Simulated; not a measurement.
The system is EuMg2Bi2.

```
CELL_PARAMETERS angstrom
4.77160 0.00000 0.00000
-2.38580 4.13233 0.00000
0.00000 0.00000 7.83650
ATOMIC_POSITIONS crystal
Bi 0.33333 0.66667 0.75008
Bi 0.66667 0.33333 0.24992
Eu 0.00000 0.00000 0.00000
Mg 0.33333 0.66667 0.37240
Mg 0.66667 0.33333 0.62760
```

Base run:

```yaml
Program: an electronic-structure code
Functional: PBE
Potentials_or_basis: built-in PAW
Cutoff: "420 eV (not typed: the program's choice for these potentials)"
k_mesh: 6 × 6 × 3
Occupations: fermi-dirac, width 0.05 eV
Spin: collinear spin, ferromagnetic start
Starting_moments: "[0.0, 0.0, 14.0, 0.0, 0.0] μB"
Fixed_moment: 14 μB
```

Its results: pressure 9.3 GPa; site moments Bi +0.71; Eu +7.52; Mg +0.38 μB; largest force 0.818 eV/Å.

**Question.** After a change of settings the same cell gave: pressure 0.4 GPa; site moments Bi -0.01; Eu +2.06; Mg -0.02 μB; largest force 0.256 eV/Å. Which change was it?
A. fixed moment from 14 μB to 8.8 μB; moments at the start from [0.0, 0.0, 14.0, 0.0, 0.0] to [0.0, 0.0, 8.8, 0.0, 0.0]
B. fixed moment from 14 μB to 1.8 μB; moments at the start from [0.0, 0.0, 14.0, 0.0, 0.0] to [0.0, 0.0, 1.8, 0.0, 0.0]
C. fixed moment from 14 μB to 10.5 μB; moments at the start from [0.0, 0.0, 14.0, 0.0, 0.0] to [0.0, 0.0, 10.5, 0.0, 0.0]

**Answer.** B.

Caveats: the total moment is fixed, so each spin has its own Fermi level; the thresholds are loose for stress.

Timing: 6 timed runs behind this (PBE single point; inputs of 5 atoms) needed 19 to 28 s of wall time each (median 22 s), on 2 threads of Arm Neoverse N1. Launch command: `dft run input.yaml --threads 2 --pin off --max-ram 5632MiB --backend cpu --events-out ev --progress --plain --runs-dir out`. The hosts were shared, so the times are rough. The program was a development build.
